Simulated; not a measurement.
**MnPd3, settings compared**

Input:

```yaml
crystal:
  lattice:
    - [0.0, 3.916444, 0.0]
    - [3.916444, 0.0, 0.0]
    - [1.958222, 1.958222, -7.75482]
  atoms:
    - { symbol: Pd, position: [0.75, 0.25, 0.5] }
    - { symbol: Pd, position: [0.25, 0.75, 0.5] }
    - { symbol: Pd, position: [0.5, 0.0, 0.0] }
    - { symbol: Pd, position: [0.0, 0.5, 0.0] }
    - { symbol: Pd, position: [0.3745, 0.3745, 0.251] }
    - { symbol: Pd, position: [0.6255, 0.6255, 0.749] }
    - { symbol: Mn, position: [0.12465, 0.12465, 0.7507] }
    - { symbol: Mn, position: [0.87535, 0.87535, 0.2493] }
  symmetry: { tolerance: 0.0003 }
kpoints:
  mp_grid: { grid: [5, 5, 5], shift: [0, 0, 0] }
magnetization:
  spin_polarized: false
scf:
  occupations: { method: fermi_dirac }
hamiltonian:
  pseudopotentials: { kind: paw }
  xc: pbe
basis:
  ecutwfc: 420
output:
  forces: true
  stress: true
  eigenvalues: true
```

Run with:

```bash
dft run input.yaml --threads 1 --pin off --max-ram 2560MiB --backend cpu --events-out ev --progress --plain --runs-dir out
```

Origin of the cell: a database entry, scaled a little.

The smearing width isn't typed, so it takes its default of 0.1 eV.

Output of this run (shortened):

```
SCF iter   1: F=—  HF=-49633.378790 eV  Δρ=1.35e-2  dr2=2.85e-1  defer=26
SCF iter   2: F=—  HF=-49633.372272 eV  Δρ=6.54e-3  dr2=7.24e-2  defer=27
SCF iter   3: F=—  HF=-49633.370215 eV  Δρ=2.26e-3  dr2=3.56e-3  defer=27
SCF iter   4: F=—  HF=-49633.369850 eV  Δρ=5.29e-4  dr2=5.28e-4  defer=27
SCF iter   5: F=—  HF=-49633.369810 eV  Δρ=2.21e-4  dr2=1.05e-4  defer=27
SCF iter   6: F=—  HF=-49633.369796 eV  Δρ=7.87e-5  dr2=1.95e-5  defer=27
SCF iter   7: F=—  HF=-49633.369780 eV  Δρ=1.56e-5  dr2=1.36e-6  defer=27
SCF iter   8: F=—  HF=-49633.369780 eV  Δρ=7.23e-6  dr2=1.34e-7  defer=27
SCF iter   9: F=-49633.369780 eV  HF=-49633.369780 eV  Δρ=3.01e-6  dr2=1.79e-8
SCF 1 converged in 9 iterations: F = -49633.369780 eV  dr2 = 1.79e-8
SCF converged after 9 iterations
Free energy (F): -49633.369780 eV
Harris-Foulkes:  -49633.369780 eV  (|F-HF|=1.40e-8)
Internal energy: -49632.779936 eV  (E = F + TS)
E sigma→0 (E₀):  -49633.074858 eV
Entropy (-TS):   -0.589844 eV (-73.730 meV/atom)
Fermi energy:    18.405601 eV
--- Per-component energies (eV) ---
  E_band       = -1371.323255
  E_kinetic    = 3681.272892
  E_local      = -14440.166873  (includes V_loc(G=0)·N_el)
  E_nonlocal   = 1782.945366
  E_hartree    = 5865.764896
  E_xc         = -1236.839731
  E_vxc        = -1557.368418  (∫ρ·V_xc dr)
  E_paw        = -25097.651086  (= ΣΔE_a)
  E_vpaw       = -2569.541169  (= ΣTr[D̂ρ^β])
  E_aug_tail   = 0.001316  (compensation charges beyond the density's cutoff)
  E_ewald      = -20188.106715
  E_smearing   = -0.589844  (= −TS)
  Σ components = -49633.369780   (vs F -49633.369780, Δ=0.00e0)
--- Forces (eV/Å), atoms counted from 1 ---
  atom   1  Pd     0.000000     0.000000     0.000000
  atom   2  Pd    -0.000000     0.000000    -0.000000
  atom   3  Pd     0.000000     0.000000     0.000000
  atom   4  Pd     0.000000    -0.000000    -0.000000
  atom   5  Pd    -0.000000    -0.000000     0.207957
  atom   6  Pd     0.000000    -0.000000    -0.207957
  atom   7  Mn    -0.000000     0.000000     0.278043
  atom   8  Mn     0.000000     0.000000    -0.278043
  max |Σ_I F_I| component: 5.55e-17 eV/Å
--- Stress (GPa, compression-positive) ---
       -7.863524      -0.000000      -0.000000
       -0.000000      -7.863524       0.000000
       -0.000000       0.000000      -6.340427
  P = ⅓ Tr σ = -7.3558 GPa (-73.558 kbar)
```

The same input was run again with these changes:

1. `hamiltonian.dispersion` default → d3bjatm
2. `hamiltonian.xc` pbe → revpbe
3. `crystal.symmetry` { tolerance: 0.0003 } → { detect: false }; `scf.convergence.dr2_threshold` default → 1.0e-11; `scf.lower_state_search` default → "off"
4. `hamiltonian.xc` pbe → b3-lyp; `scf.max_iter` default → 50

```csv
run,end,SCF iterations,P (GPa),max force component (eV/Å),moment (μB),ΔE(σ→0) (meV/atom)
base,converged,9,-7.36,0.278,–,0
1,converged,9,-12.07,0.276,–,–
2,converged,9,-4.20,0.279,–,–
3,converged,14,-7.36,0.278,–,0.00
4,input refused,0,–,–,–,–
```

Energies are compared only where functional, datasets, charge and starting cell are the same.

Caveats of the base run: no spin polarisation, so a magnetic state may lie lower; the k mesh is coarse if the cell is a metal.

Run 2: forces of this functional can be a tenth off on datasets made under PBE.

The base run ran for 9.8 s on 1 thread of Arm Neoverse V1 (shared host), peak memory 0.45 GiB, from the program's own first density.
